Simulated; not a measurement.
**TiCo: enthalpy against pressure**

TiCo, Pm-3m, a = 2.939 Å. The structure is a Materials Project entry; whether it is the stable form wasn't checked. The program: PBEsol, PAW, 420 eV, Γ-centred 14×14×14 mesh on 2 atoms, Gaussian smearing 0.10 eV; collinear spin, largest moment 0.7 μB. Cell and atoms are relaxed at each pressure, and no other structure is tried, so the rows at high pressure may lie past a change of phase. y is the enthalpy over the state at zero pressure; there V0 = 12.687 Å³/atom. The pressures are the targets, met within 0.05 GPa.

| P (GPa) | y (eV/atom) |
| --- | --- |
| -1.0 | -0.0794 |
| 0.0 | 0.0000 |
| 1.0 | 0.0789 |
| 4.0 | 0.3132 |
| 12.0 | 0.9217 |
| 25.0 | ? |
| 50.0 | 3.5787 |
| 90.0 | 6.0935 |

**Question.** Fit y = c1 P + c2 P² + c3 P³ to the other rows, say what c1 and c2 mean, and predict the missing value.

**Answer.** Least squares on the rows shown. y = 0.078823 P − 0.00017183 P² + 5.3665×10⁻⁷ P³. Since dH/dP = V, c1 is V0: 0.078823 eV/GPa × 160.2 = 12.627 Å³ against 12.687; c2 = −V0/(2B0) gives B0 = 229 GPa, where a Birch–Murnaghan fit to the volumes of the same runs (not shown) gives 179 GPa: a cubic over this range folds the higher terms into c2. At P = 25.0 the fit asked for gives 1.8716 eV/atom. The run gave 1.8686 eV/atom, so the fit is 0.0030 eV/atom too high, 0.049 % of the span of the series, against an rms of 0.0004 eV/atom on the fitted rows. With a term in P⁴ added, a fit to the same known rows predicts 1.8678 eV/atom, so most of the miss is curvature that the known rows already hold. The records add, with no proof that it causes the miss: the largest moment runs from 0.00 to 0.67 μB along the series.

The largest moment runs from 0.00 to 0.67 μB along the series, so B0 and B0′ hold the change of the moment too.

The mesh isn't the same in all rows (14×14×14, 16×16×16).

Timing: 8 of the runs behind this (inputs of 2 atoms) took 19 to 34 s of wall time each (median 27 s), on one thread of Intel Xeon 6975P-C (Granite Rapids). For example: PBEsol cell relaxation, 27 s. Launch command: `dft run input.yaml --threads 1 --pin off --max-ram 2560MiB --backend cpu --events-out ev --progress --plain --runs-dir out`. The hosts were shared, and the program was a development build.
